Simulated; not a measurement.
Random displacements in Hf2N2O

Theory: DFT r2SCAN, scalar-relativistic, plane waves, PAW. Cutoff 500 eV, Γ-centred 6×6×6 k-points, Gaussian smearing of 0.05 eV. Spin–orbit coupling is left out, which matters for the heavy elements here. No spin polarisation. Energies are free energies at this smearing, counted from the undisturbed cell; pressure is positive in compression.

The starting cell (relaxed at this level; it needn't be the usual structure):

```
Hf N O
1.0
     4.67432   -2.75344    0.00479
     4.67432    2.75344    0.00479
    -3.20542    0.00000    4.87421
Hf N O
4 4 2
Direct
  0.67093 0.13389 0.42761
  0.84931 0.37126 0.07069
  0.13389 0.67093 0.92761
  0.37126 0.84931 0.57069
  0.04185 0.94768 0.73559
  0.94768 0.04185 0.23559
  0.54598 0.74584 0.25275
  0.74584 0.54598 0.75275
  0.25140 0.44187 0.26337
  0.44187 0.25140 0.76337
```

The atoms are displaced (Å, in the unstrained cell):

| atom | ux | uy | uz |
| --- | --- | --- | --- |
| Hf1 | 0.093 | -0.033 | 0.132 |
| Hf2 | -0.216 | 0.008 | 0.227 |
| Hf3 | 0.036 | -0.055 | 0.132 |
| Hf4 | -0.077 | 0.101 | -0.100 |
| N5 | 0.069 | -0.129 | -0.116 |
| N6 | -0.064 | -0.145 | -0.024 |
| N7 | 0.046 | -0.068 | 0.085 |
| N8 | -0.198 | 0.289 | 0.164 |
| O9 | 0.192 | -0.078 | -0.279 |
| O10 | 0.119 | 0.111 | -0.220 |

The cell is not strained.

(1) What are the energy change, the stress and the forces?

Results:

(1) ΔE = 330.3 meV/atom; stress (xx, yy, zz, yz, xz, xy; compression positive) (3.80, 11.03, 4.89, 3.15, -5.47, -4.99) GPa; gap on the mesh 1.87 eV.
```tsv
atom	Fx (eV/Å)	Fy	Fz
Hf1	-2.32	2.17	1.04
Hf2	4.40	0.01	-3.17
Hf3	-0.58	-0.80	-3.93
Hf4	2.90	-3.83	2.37
N5	-2.80	2.64	1.97
N6	0.36	2.73	0.96
N7	-0.30	1.01	-0.15
N8	1.29	-2.83	-1.04
O9	-1.64	-0.24	1.03
O10	-1.31	-0.88	0.92
```

Cost: 1 run of about 2.8 core-minutes, on Intel Xeon Processor @ 2.70GHz (shared hosts).